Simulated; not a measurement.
Convergence test, Ti₂AlN

Theory: DFT PBE, scalar-relativistic, plane waves, PAW.

```
CELL_PARAMETERS angstrom
2.98003 0.00000 0.00000
-1.49002 2.58078 0.00000
0.00000 0.00000 13.62440
ATOMIC_POSITIONS crystal
Ti 0.33333 0.66667 0.08584
Ti 0.66667 0.33333 0.58584
Ti 0.66667 0.33333 0.91416
Ti 0.33333 0.66667 0.41416
Al 0.33333 0.66667 0.75000
Al 0.66667 0.33333 0.25000
N 0.00000 0.00000 0.00000
N 0.00000 0.00000 0.50000
```

* Γ-centred k-mesh: 12×12×4
* occupation rule: Gaussian smearing, 0.1 eV
* spin treatment: unpolarised
* valence charge of the PAW sets: Ti 12, Al 3, N 5

The atoms are held and the plane-wave cutoff is swept. Energies are extrapolated to zero smearing and count from the reference run, 850 eV. The cell isn't necessarily relaxed at this level. Pressure is positive in compression and holds a correction for the finite cutoff (Pulay stress).

Times are rough; the reference took 44 s on 2 threads of Intel(R) Xeon(R) Processor @ 2.50GHz (Skylake/Cascade Lake), with other jobs on the host, peak memory 0.87 GiB.

Q: Tried: 150, 200, 250, 300, 350, 380, 420, 460, 520, 600, 700, 850 eV. From which plane-wave cutoff on does the energy per atom stay within 100, 10 and 1 meV of the reference?

A: 350 for 100 meV, 380 for 10 meV, 520 for 1 meV. The reference itself isn't shown to be converged. At 380 eV, where the energy is within 10 meV, force components already agree to within 0.003 eV/Å, where the largest force is 0.132 eV/Å.

| cutoff (eV) | ΔE (meV/atom) | P (GPa) | largest change of a force component (eV/Å) | plane waves at Γ | wall time (s) |
| --- | --- | --- | --- | --- | --- |
| 150 | 14065 | 14.58 | 3.277 | 405 | 6 |
| 200 | 3431 | 4.68 | 0.355 | 673 | 6.5 |
| 250 | 802 | -2.21 | 0.715 | 923 | 8.4 |
| 300 | 153 | 1.77 | 0.047 | 1233 | 10 |
| 350 | 22.8 | 1.52 | 0.017 | 1571 | 11 |
| 380 | 7.73 | 1.44 | 0.003 | 1771 | 13 |
| 420 | 2.41 | 1.42 | 0.000 | 1989 | 17 |
| 460 | 1.11 | 1.41 | 0.000 | 2363 | 20 |
| 520 | 0.56 | 1.41 | 0.000 | 2859 | 22 |
| 600 | 0.31 | 1.41 | 0.000 | 3469 | 31 |
| 700 | 0.11 | 1.41 | 0.000 | 4379 | 37 |
| 850 | 0.00 | 1.41 | 0.000 | 5879 | 44 |